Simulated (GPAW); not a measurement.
# EuMn2P2 (P-3m1) in GPAW: notebook

One crystal, EuMn2P2, is run at these levels: LDA, r2SCAN; tasks: equation of state, band structure.

All numbers are computed with GPAW 26.7.0; they aren't measurements. Logs are shortened: lines on timing, memory, paths and dates and some standing lists are left out, and cuts for length are marked. The log counts tension as positive stress, the text compression.

**What was measured.**

From “Magnetic phase crossover in strongly correlated EuMn2P2”, 2022, arxiv:2209.01707, for a bulk crystal of EuMn2P2: band gap 0.2 eV (from transport).

The runs below are set against these values where they give the same quantity.

## Step 1: The structure

It takes space group P-3m1 (No. 164, trigonal). The conventional cell has a = 4.143 Å, b = 4.143 Å, c = 7.034 Å, α = 90.00°, β = 90.00°, γ = 120.00°. Eu (site symmetry -3m) is surrounded by 6 P at 3.01 Å. Around Mn (site symmetry 3m) lie 4 P at 2.53 to 2.54 Å. P (site symmetry 3m) is surrounded by 4 Mn at 2.53 to 2.54 Å.

## Step 2: Equation of state, LDA, collinear spin, ferromagnetic start

Input file run.py:

```python
from ase import Atoms
from ase.eos import EquationOfState
from ase.io import Trajectory
from ase.units import GPa
from ase.parallel import parprint
from gpaw import GPAW, PW

atoms = Atoms(['Eu', 'Mn', 'Mn', 'P', 'P'],
              cell=[[4.143, 0.0, 0.0],
                    [-2.0715, 3.5879432479, 0.0],
                    [0.0, 0.0, 7.034]],
              scaled_positions=[[0.0, 0.0, 0.0],
                                [0.6666666667, 0.3333333333, 0.38],
                                [0.3333333333, 0.6666666667, 0.62],
                                [0.6666666667, 0.3333333333, 0.74],
                                [0.3333333333, 0.6666666667, 0.26]],
              pbc=True)
atoms.set_initial_magnetic_moments([7.0, 4.0, 4.0, 0.0, 0.0])

traj = Trajectory('eos.traj', 'w')
volumes, energies = [], []
for x in [0.94, 0.96, 0.98, 1.0, 1.02, 1.04, 1.06]:
    a = atoms.copy()
    a.set_cell(atoms.cell * x**(1 / 3), scale_atoms=True)
    calc = GPAW(mode=PW(800),
                xc='LDA',
                kpts={'size': (5, 5, 3), 'gamma': True},
                occupations={'name': 'fermi-dirac', 'width': 0.05},
                nbands=52,
                convergence={'density': 1e-05, 'energy': 1e-05},
                maxiter=150,
                txt=f'eos-{x:.2f}.txt')
    a.calc = calc
    energies.append(a.get_potential_energy(force_consistent=True))
    volumes.append(a.get_volume())
    p = -a.get_stress()[:3].mean() / GPa
    calc.write(f'eos-{x:.2f}.gpw')
    traj.write(a)
    parprint(f'{x:.2f} {volumes[-1]:10.4f} A^3 {energies[-1]:14.6f} eV {p:9.3f} GPa', flush=True)

v0, e0, B = EquationOfState(volumes, energies, eos='birchmurnaghan').fit()
parprint(f'V0 = {v0:.4f} A^3, E0 = {e0:.6f} eV, B0 = {B / GPa:.2f} GPa')
```

Potentials or basis: the program's PAW data sets (release 1.2.1) made for this functional, pw.

Launch:

```bash
$ OMP_NUM_THREADS=1 mpirun -n 4 gpaw python run.py
```

Output:

```text
__  _  _
 | _ |_)|_||  |
 |__||  | ||/\| - 26.7.0

Input parameters:
  mode=PW(ecut=800.0),
  convergence={'density': 1e-05, 'energy': 1e-05},
  kpts=MonkhorstPack(size=(5, 5, 3), gamma=True),
  maxiter=150,
  nbands=52,
  occupations=Occupations(name='fermi-dirac', width=0.05),
  xc=XC(name='LDA')

Diagonalizing LCAO Hamiltonian
Converting LCAO to pw mode

             P
         Mn

             Mn
         P

       Eu

Atoms  # Å, Bohr magnetons
|   | symbol |         x |        y |        z |    initial magnetic moments |
|---|--------|-----------|----------|----------|-----------------------------|
| 0 |     Eu |  0.000000 | 0.000000 | 0.000000 | ( 0.0000,  0.0000,  7.0000) |
| 1 |     Mn |  2.029213 | 1.171566 | 2.618355 | ( 0.0000,  0.0000,  4.0000) |
| 2 |     Mn | -0.000000 | 2.343133 | 4.272053 | ( 0.0000,  0.0000,  4.0000) |
| 3 |      P |  2.029213 | 1.171566 | 5.098902 | ( 0.0000,  0.0000,  0.0000) |
| 4 |      P | -0.000000 | 2.343133 | 1.791506 | ( 0.0000,  0.0000,  0.0000) |

Unit cell  # Å
| periodic |         x |        y |        z |  lengths |     angles |
|----------|-----------|----------|----------|----------|------------|
|      yes |  4.058425 | 0.000000 | 0.000000 | 4.058425 |  90.000000 |
|      yes | -2.029213 | 3.514699 | 0.000000 | 4.058425 |  90.000000 |
|      yes |  0.000000 | 0.000000 | 6.890409 | 6.890409 | 120.000000 |

Number of symmetries: 12
Symmetry operations  # r_c * U_cc + t_c -> r_c
|    | kind |            matrix            |
|----|------|------------------------------|
|  0 |  σ   |  1, 1, 0,  0,-1, 0,  0, 0, 1 |
|  1 |  S6  |  1, 1, 0, -1, 0, 0,  0, 0,-1 |
|  2 |  E   |  1, 0, 0,  0, 1, 0,  0, 0, 1 |
|  3 |  C2  |  1, 0, 0, -1,-1, 0,  0, 0,-1 |
|  4 |  C2  |  0, 1, 0,  1, 0, 0,  0, 0,-1 |
|  5 |  C3  |  0, 1, 0, -1,-1, 0,  0, 0, 1 |
|  6 |  S6  |  0,-1, 0,  1, 1, 0,  0, 0,-1 |
|  7 |  σ   |  0,-1, 0, -1, 0, 0,  0, 0, 1 |
|  8 |  σ   | -1, 0, 0,  1, 1, 0,  0, 0, 1 |
|  9 |  i   | -1, 0, 0,  0,-1, 0,  0, 0,-1 |
| 10 |  C3  | -1,-1, 0,  1, 0, 0,  0, 0, 1 |
| 11 |  C2  | -1,-1, 0,  0, 1, 0,  0, 0,-1 |

BZ-sampling:
  Number of BZ points: 75
  Number of IBZ points: 12

  Monkhorst-Pack size: [5, 5, 3]
  Monkhorst-Pack shift: [0, 0, 0]

K-points  # in reciprocal-cell coordinates
|     |                                coordinates |     weight |
|-----|--------------------------------------------|------------|
|   0 | (  0.00000000,   0.00000000,   0.00000000) | 0.01333333 |
|   1 | (  0.00000000,   0.00000000,   0.33333333) | 0.02666667 |
|   2 | (  0.20000000,   0.00000000,  -0.33333333) | 0.08000000 |
|   3 | (  0.20000000,   0.00000000,   0.00000000) | 0.08000000 |
|   4 | (  0.20000000,   0.00000000,   0.33333333) | 0.08000000 |
|   5 | (  0.40000000,  -0.20000000,   0.00000000) | 0.08000000 |
|   6 | (  0.40000000,  -0.20000000,   0.33333333) | 0.16000000 |
|   7 | (  0.40000000,   0.00000000,  -0.33333333) | 0.08000000 |
|   8 | (  0.40000000,   0.00000000,   0.00000000) | 0.08000000 |
|   9 | (  0.40000000,   0.00000000,   0.33333333) | 0.08000000 |
| ... |                                            |            |
|  11 | (  0.40000000,   0.40000000,   0.33333333) | 0.16000000 |

Plane wave coefficients: 5143
Cutoff: 800.0 eV

Spin-components: 2 (collinear spins)
Bands:           52
Projectors:      30
Spin-degeneracy: 1
Datatype:        complex128

Parallelization:
  kpt:    4
  domain: 1
  band:   1

Density:
  Valence electrons: 57.0
  Components: 2
  Grid points: [27 27 45]
  Charge: 0.0  # |e|

Potential:
  Grid points: [27 27 45]

species:
  Eu:
    name:    Europium
    Z:       63.0
    valence: 17
    core:    46
    charge:  0.0  # [|e|]
    compensation charges:
      type: gauss
      rc: 0.35  # [Å]
      lmax: 2
    cutoffs:
      filter: 1.17  # [Å]
      core: 1.91  # [Å]
    projectors
    | kind |    occ | energy [eV] | rcut [Å] |
    |------|--------|-------------|----------|
    |   5s |  2.000 |     -44.795 |    1.164 |
    |   6s |  2.000 |      -3.765 |    1.164 |
    |   5p |  6.000 |     -23.876 |    1.164 |
    |   6p |  0.000 |      -1.244 |    1.164 |
    |   5d |  0.000 |      -1.713 |    1.164 |
    |   4f |  7.000 |      -2.913 |    1.164 |
    |    d |        |      25.499 |    1.164 |
    |    f |        |      24.299 |    1.164 |

    Using partial waves for Eu as LCAO basis

  Mn:
    name:    Manganese
    Z:       25.0
    valence: 15
    core:    10
    charge:  0.0  # [|e|]
    compensation charges:
      type: gauss
      rc: 0.38  # [Å]
      lmax: 2
    cutoffs:
      filter: 2.14  # [Å]
      core: 0.86  # [Å]
    projectors
    | kind |    occ | energy [eV] | rcut [Å] |
    |------|--------|-------------|----------|
    |   3s |  2.000 |     -85.387 |    1.275 |
    |   4s |  2.000 |      -5.282 |    1.275 |
    |   3p |  6.000 |     -54.493 |    1.281 |
    |   4p |  0.000 |      -1.471 |    1.281 |
    |   3d |  5.000 |      -7.009 |    1.138 |
    |    d |        |      20.203 |    1.138 |

    Using partial waves for Mn as LCAO basis

  P:
    name:    Phosphorus
    Z:       15.0
    valence: 5
    core:    10
    charge:  0.0  # [|e|]
    compensation charges:
      type: gauss
      rc: 0.30  # [Å]
      lmax: 2
    cutoffs:
      filter: 1.69  # [Å]
      core: 1.81  # [Å]
    projectors
    | kind |    occ | energy [eV] | rcut [Å] |
    |------|--------|-------------|----------|
    |   3s |  2.000 |     -14.015 |    0.953 |
    |   3p |  3.000 |      -5.596 |    0.953 |
    |    s |        |      13.197 |    0.953 |
    |    p |        |      21.615 |    0.953 |
    |    d |        |       0.000 |    0.953 |

    Using partial waves for P as LCAO basis

Reference energy: -376336.086464  # eV

eigensolver:
  PPCG
  Converge bands: occupied
  niter=2

density mixing:
  MSR1-Mixer
  Pratt-step length: 0.05
  Maximum mixing coefficient: 0.75
  Old densities: 10
  SVD Regularization: 0.005
  Good broyden scale: 1.0
  Trust region scale: 1.0
  Backstep threshold: 4.0
  History deletion threshold: 6.0
  Fourier metric: weight=20.0, sigma=0.015

occupation numbers:
  Fermi-Dirac:
    width: 0.0500  # eV

poisson solver:
  ecut: 6400.0  # eV

xc functional:
  name: None

convergence criteria:
- Maximum integral of absolute [dens]ity change: 1e-05 electrons / valence electron
- Maximum [total energy] change in last 3 cyles: 1e-05 eV / valence electron
- Maximum integral of absolute [eigenst]ate change: 4e-08 eV^2 / valence electron
maximum number of iterations: 150

SCF iterations
|iter     | |      energy | eigst |  dens |  magmom |
|---------|-|-------------|-------|-------|---------|
|iter:   1| |  -59.963644 | +0.65 |       | +15.0298|
|iter:   2| |  -59.883058 | -0.02 | -0.34 | +14.4283|
|iter:   3| |  -46.302345 | -0.93 | -0.32 | +14.2466|
|iter:   4| |  -46.051195 | -2.24 | -1.15 | +14.2643|
|iter:   5| |  -46.034622 | -2.14 | -1.20 | +14.2530|
|iter:   6| |  -45.986376 | -2.69 | -1.07 | +14.0017|
|iter:   7| |  -46.001796 | -2.67 | -1.24 | +13.5209|
|iter:   8| |  -46.078686 | -2.77 | -1.52 | +12.8950|
|iter:   9| |  -46.117004 | -2.92 | -1.74 | +12.5298|
|iter:  10| |  -46.134703 | -3.07 | -1.89 | +12.1449|
|iter:  11| |  -46.138558 | -3.30 | -2.01 | +11.9045|
|iter:  12| |  -46.132149 | -3.99 | -2.21 | +11.8879|
|iter:  13| |  -46.131305 | -4.29 | -2.56 | +11.9842|
|iter:  14| |  -46.131379 | -5.32 | -2.61 | +11.9798|
|iter:  15| |  -46.131765c| -4.89 | -2.64 | +11.9152|
|iter:  16| |  -46.131782c| -6.20 | -3.41 | +11.9133|
|iter:  17| |  -46.131841c| -6.68 | -3.62 | +11.9085|
|iter:  18| |  -46.131843c| -7.66c| -4.37 | +11.9082|
|iter:  19| |  -46.131847c| -7.76c| -4.77 | +11.9077|
|iter:  20| |  -46.131847c| -8.33c| -5.37c| +11.9077|

Converged in 20 steps
Energy contributions relative to reference atoms: (reference = -376336.086464)

Energy contributions:
  Kinetic:         -14.865723
  Coulomb:          11.045564
  Zero:              0.848481
  External:          0.000000
  Xc:              -43.140623
  Entropy:          -0.039089
  Spinorbit:         0.000000
  ----------------------------
  Free energy:     -46.151391
  Extrapolated:    -46.131847

dipole moment: (-11.306585, -19.583579, -38.392719)  # |e|*Ang

Total magnetic moment: (0.000000, 0.000000, 11.907708)

Local magnetic moments
|        x |        y |         z |
|----------|----------|-----------|
| 0.000000 | 0.000000 |  6.448889 |  # Eu   0
| 0.000000 | 0.000000 |  2.521468 |  # Mn   1
| 0.000000 | 0.000000 |  2.521468 |  # Mn   2
| 0.000000 | 0.000000 | -0.085243 |  # P    3
| 0.000000 | 0.000000 | -0.085243 |  # P    4

Fermi level: 7.011
Eigenvalues  # (at kpt = [0.000, 0.000, 0.000])
| band index |      eig [eV] | occ [0-1] |      eig [eV] | occ [0-1] |
|------------|---------------|-----------|---------------|-----------|
|          0 |       -72.503 |     1.000 |       -69.807 |     1.000 |
|        ... |               |           |               |           |
|         19 |         3.715 |     1.000 |         4.728 |     1.000 |
|         20 |         4.987 |     1.000 |         6.634 |     0.999 |
|         21 |         4.987 |     1.000 |         6.634 |     0.999 |
|         22 |         5.723 |     1.000 |         7.923 |     0.000 |
|         23 |         5.957 |     1.000 |         8.027 |     0.000 |
|         24 |         5.957 |     1.000 |         8.027 |     0.000 |
[... 8 lines left out ...]
|         33 |         7.273 |     0.005 |        10.446 |     0.000 |
|         34 |         8.633 |     0.000 |        10.969 |     0.000 |
|        ... |               |           |               |           |
|         51 |        19.231 |     0.000 |        18.762 |     0.000 |

No gap
No difference between direct/indirect transitions

Stress tensor  # eV/Ang^3
|         x |         y |        z |
|-----------|-----------|----------|
|  0.104793 | -0.000000 | 0.000000 |
| -0.000000 |  0.104793 | 0.000000 |
|  0.000000 |  0.000000 | 0.106890 |

# Writing to eos-0.94.gpw (mode='')
```

It took 4.4 min on 4 MPI ranks of Intel Xeon 6975P-C (Granite Rapids), shared host; peak memory 0.62 GiB.

What came out:

* Equilibrium volume: outside the volumes run

Energy against volume, from the lowest point:
```csv
volume (Å³/atom),energy (meV/atom)
19.657,0.00
20.075,44.66
20.494,90.15
20.912,135.59
21.330,179.74
21.748,221.94
22.167,261.91
```

Caveat: one-centre terms of the f shell are cut off; spin-orbit coupling is left out, which moves the levels of the heavy elements; without U or exact exchange the f levels are misplaced, which can close gaps and shift moments and volumes.

[end of part 1 of 2]
